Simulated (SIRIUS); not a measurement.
Runs of SIRIUS 7.10.0 on CdO2. Symmetry: P-3m1, No. 164, trigonal system. The conventional cell has a = 3.476 Å, b = 3.476 Å, c = 4.148 Å, α = 90.00°, β = 90.00°, γ = 120.00°. Around Cd (site symmetry -3m) lie 6 O at 2.25 Å. O (site symmetry 3m) has 3 Cd at 2.25 Å as nearest neighbours. The cell comes from a database or a generator and needn't be the stable form of this composition.

```csv
potentials or basis,cutoff (eV),radial cutoff for the potentials' integrals,gap on the mesh (eV),pressure (GPa),largest force (eV/Å)
PseudoDojo 0.5 PBE stringent (scalar relativistic),1646,6.5 bohr,none,-5.4,0.07
JTH 2.0 PBE (PAW),611,-,none,-5.5,0.08
SG15 1.2 PBE (norm-conserving),1388,6.5 bohr,none,-5.3,0.06
GBRV 1.5 PBE (ultrasoft),557,-,none,-4.9,(b)
PseudoDojo 0.4.1 PBE standard (scalar relativistic),1388,6.5 bohr,none,-5.3,0.07
SSSP 1.3.0 PBE efficiency,1361,-,none,-5.0,0.05
SPMS 1.0 PBE (norm-conserving),1388,6.5 bohr,none,(a),0.06
```

Alike in all rows: task single point; level PBE; no spin polarisation; cell as given; k mesh 6 × 6 × 5; smearing fermi-dirac 0.05 eV.

Question: Estimate the missing entries.

Answer: (a) -5.2; (b) 0.04.

A k mesh can miss the band edges, and the runs leave out spin-orbit coupling on Cd.

A gap of «none» marks a metal or a gap under the smearing width.

The runs don't all hold the same shells in valence.

Time and hardware: 7 timed runs behind this (PBE single point; inputs of 3 atoms) took 26 s to 2.1 min of wall time each (median 91 s), on one thread of Arm Neoverse V1. The hosts were shared with other jobs, which can slow a run.
